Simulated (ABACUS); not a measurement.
# CaGa2 under changes of volume

One of the cells (22.907 Å³/atom); the others are scaled copies at fixed shape and fractional positions:

```
Ga Ca
1.0
     4.23886    0.00000    0.00000
    -2.11943    3.67096    0.00000
     0.00000    0.00000    4.41641
Ga Ca
2 1
Direct
  0.66667 0.33333 0.50000
  0.33333 0.66667 0.50000
  0.00000 0.00000 0.00000
```

The cell comes from a database or a generator and needn't be the stable form of this composition.

```yaml
Program: ABACUS 3.10.1
Functional: PBE
Potentials_or_basis: PseudoDojo NC SR 0.4.1 PBE standard
Cutoff: 1102 eV
Density_cutoff: 4408 eV
Basis: plane waves
k_mesh: 7 × 7 × 6
Occupations: fermi-dirac, width 0.05 eV
Spin: no spin polarisation
```

| volume (Å³/atom) | energy over the lowest point (meV/atom) | pressure (GPa) |
| --- | --- | --- |
| 21.533 | 31.00 | 5.4 |
| 21.991 | ? | ? |
| 22.449 | 8.39 | 2.6 |
| 22.907 | 2.60 | 1.4 |
| 23.366 | 0.00 | 0.4 |
| 23.824 | 0.26 | -0.6 |
| 24.282 | 3.09 | -1.4 |

Problem. What does the run at 21.991 Å³/atom give?

Solution. Energy over the lowest point 17.73 meV/atom; pressure 3.9 GPa.

Worked out: A Birch-Murnaghan fit of order 3 (a polynomial in V^(-2/3)) to the other rows has its minimum at 23.55 Å³/atom with B0 = V·E''(V) = 49 GPa and B' = 4.5 at fixed shape and positions, which overstates the stiffness. It gives 17.72 meV/atom at 21.991 Å³/atom, against the run's 17.73, and -dE/dV = 3.9 GPa, against 3.9.

Energies are extrapolated to zero smearing.

Run times: 7 timed runs behind this (PBE equation of state; inputs of 3 atoms) took 13 to 15 s of wall time each (median 13 s), on 4 MPI ranks of AMD EPYC 7R43 (Zen 3). Launch command: `OMP_NUM_THREADS=1 mpirun -np 4 abacus > log`. The hosts were shared with other jobs.
